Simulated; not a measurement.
SrMg₂Sb₂: levels and charges under dearer methods

A database entry relaxed whole under PBEsol at zero pressure (P-3m1, No. 164):

```
Sr Mg Sb
1.0
     4.69617    0.00000    0.00000
    -2.34809    4.06701    0.00000
     0.00000    0.00000    7.74672
Sr Mg Sb
1 2 2
Cartesian
  0.0000 0.0000 0.0000
  0.0000 2.7113 4.8676
  2.3481 1.3557 2.8791
  0.0000 2.7113 1.9676
  2.3481 1.3557 5.7791
```

Its volume is 29.59 Å³ an atom, -1.2 % against the entry's 29.96, a cell as deposited in COD (1977).

Single points on this cell with plane-wave PAW DFT (hybrids 420 eV; fermi-dirac occupations of width 0.020 eV; no moments): HSE06 on a 6×6×4 Γ-centred mesh; PBE0 on a 6×6×4 Γ-centred mesh. A PBEsol run on the same cell placed the band edges, to judge whether these meshes hold them.

**Question.** What does each level give for gap and charges?

**Answer.** The runs give:

| level | gap (eV), or kind | pressure (GPa) | Bader charge of Sr (e) | Bader charge of Mg (e) | Bader charge of Sb (e) |
| --- | --- | --- | --- | --- | --- |
| HSE06 | 1.44 | 0.9 | +1.42 | +1.53 | -2.24 |
| PBE0 | 2.05 | 0.9 | +1.42 | +1.53 | -2.25 |

PBE0 keeps its exact exchange at long range, where HSE06 screens it, and its gap is wider by 0.61 eV on their common mesh. Under PBEsol spin-orbit coupling moves the gap by -0.20 eV, which both lack.

Caveats: the relaxation kept the start's symmetry; HSE06 is read on its mesh and at the zone's corners, PBE0 on its mesh alone; hybrid pressures are good to a few tenths of a GPa; pressure is positive in compression.

Time and hardware: 5 timed runs behind this (inputs of 5 atoms) took 12 s to 4.7 min of wall time each (median 78 s), on 2 threads of Intel Xeon 6975P-C (Granite Rapids). Launch command: `dft run input.yaml --threads 2 --pin off --max-ram 5632MiB --backend cpu --events-out ev --progress --plain --runs-dir out`. The hosts were shared, and the program was a development build.
